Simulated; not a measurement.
Crystal: LaBi.

```xyz
2
Lattice="0.0000 3.2825 3.2825 3.2825 0.0000 3.2825 3.2825 3.2825 0.0000" Properties=species:S:1:pos:R:3 pbc="T T T"
Bi    3.2825    3.2825    3.2825
La    0.0000    0.0000    0.0000
```

Base run:

| Quantity | Value |
| --- | --- |
| Program | unnamed code |
| Functional | PBEsol |
| Potentials or basis | built-in PAW |
| Cutoff | 420 eV |
| Density cutoff | 1680 eV |
| k mesh | 7 × 7 × 7 |
| Occupations | fermi-dirac, width 0.05 eV |
| Spin | no spin polarisation |

Its results: band gap on the k mesh none (metal or under the smearing width); pressure -0.2 GPa.

Question: After a change of settings the same cell gave: band gap on the k mesh none (metal or under the smearing width); pressure -1.5 GPa. Which change was it?
A. k mesh from 7 × 7 × 7 to 5 × 5 × 5; spin from no spin polarisation to spin-orbit coupling, no magnetisation; potential files from those of the base run to others of the same set
B. spin from no spin polarisation to spin-orbit coupling, no magnetisation; potential files from those of the base run to others of the same set
C. functional from PBEsol to BLYP
D. functional from PBEsol to LDA

Answer: D.

LDA binds more tightly than PBEsol, so the same cell stands under less pressure.

Caveats: spin-orbit coupling is left out, which moves the levels of the heavy elements; the PAW data sets come from PBE, with cores solved anew for the run's functional, which leaves a small shift of forces and pressure.

Not every run made on this cell is shown here.

Run times: 10 timed runs behind this (inputs of 2 atoms) took 3.4 s to 3.1 min of wall time each (median 25 s), on 2 threads of Arm Neoverse V1 or Arm Neoverse V2. For example: BLYP band structure, 3.4 s; LDA band structure, 4.2 s; PBEsol band structure, 4.6 s; PBEsol band structure with spin-orbit coupling (2 runs), 29 to 53 s each. This isn't a like-for-like benchmark. The hosts were shared, and the program was a development build.
